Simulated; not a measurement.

Input and command of a plane-wave DFT calculation:

```yaml
crystal:
  lattice:
    - [-3.6671562776, 3.6671562776, 3.1490194935]
    - [3.6671562776, -3.6671562776, 3.1490194935]
    - [3.6671562776, 3.6671562776, -3.1490194935]
  atoms:
    - { symbol: Ca, position: [0.0, 0.0, 0.0] }
    - { symbol: Ca, position: [0.75, 0.25, 0.5] }
    - { symbol: Cr, position: [0.5, 0.5, 0.0] }
    - { symbol: Cr, position: [0.25, 0.75, 0.5] }
    - { symbol: O, position: [0.5182812174, 0.3396555404, 0.178625677] }
    - { symbol: O, position: [0.0896555404, 0.4110298634, 0.321374323] }
    - { symbol: O, position: [0.1610298634, 0.3396555404, 0.821374323] }
    - { symbol: O, position: [0.0896555404, 0.7682812174, 0.678625677] }
    - { symbol: O, position: [0.2317187826, 0.9103444596, 0.321374323] }
    - { symbol: O, position: [0.6603444596, 0.4817187826, 0.821374323] }
    - { symbol: O, position: [0.5889701366, 0.9103444596, 0.678625677] }
    - { symbol: O, position: [0.6603444596, 0.8389701366, 0.178625677] }
basis:
  ecutwfc: 420
kpoints:
  mp_grid: { grid: [6, 6, 6] }
hamiltonian:
  xc: pbe
scf:
  occupations: { method: gaussian, width: 0.02 }
output:
  forces: true
  stress: true
  eigenvalues: true
relax:
  adjacent_minimum: "off"
  f_tol: 0.01
  max_steps: 80
  cell: { stress_tol: 0.05 }
```

```bash
dft run input.yaml --threads 1 --pin off --max-ram 2560MiB --backend cpu --events-out ev --progress --plain --runs-dir out
```

Processor: Arm Neoverse V1, 1 thread, on a host shared with other jobs.

Estimate time, memory and problem size.

About 73 s, peak memory 0.56 GiB. It solves 60 bands at 30 k points (after reduction by symmetry) with about 3267 plane waves (on the last cell), in 24 SCF iterations over 4 ionic steps.
